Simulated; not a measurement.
# TaRu: strain energy, fitted

TaRu, P4/mmm, a = 3.043 Å, c = 3.394 Å. The structure is a COD entry; whether it is the stable form wasn't checked. The program: r2SCAN, PAW, 500 eV, Γ-centred 18×18×16 mesh on 2 atoms, Gaussian smearing 0.10 eV; no spin polarisation. Series: shear of c along a, cell held, atoms fixed by symmetry; x is the strain in per cent (engineering shear). y is the free energy over the unstrained cell, V0 = 15.716 Å³/atom. Symmetry makes y even in x.

```tsv
x (%)	y (meV/atom)
0.0	0.00
1.5	0.81
3.0	3.15
4.5	?
6.0	12.54
9.0	28.89
```

**Question.** Fit y = c2 x² + c4 x⁴ to the other rows, turn c2 into a modulus, and predict the missing energy.

**Answer.** Least squares on the rows shown. y = 0.34291 x² + 0.00016915 x⁴. In eV per unit strain² c2 is 3.429; this is the shear stiffness (E = ½ C V0 γ²): 2 × 3.429 × 160.2 / (15.716) = 70 GPa. At x = 4.5 the fit asked for gives 7.01 meV/atom. The run gave 7.02 meV/atom, so the fit is 0.01 meV/atom too low, within the rms miss on the fitted rows (0.03 meV/atom).

Spin–orbit coupling is left out, which can shift energies with elements as heavy as these.

Cost: 6 of the runs behind this (r2SCAN single point; inputs of 2 atoms) took 42 s to 4.5 min of wall time each (median 3.6 min), on one thread of Intel Xeon Platinum 8259CL (Skylake/Cascade Lake) or Intel Xeon at 2.5 GHz (Skylake/Cascade Lake). The hosts were shared, so the times are rough. The program was a development build.
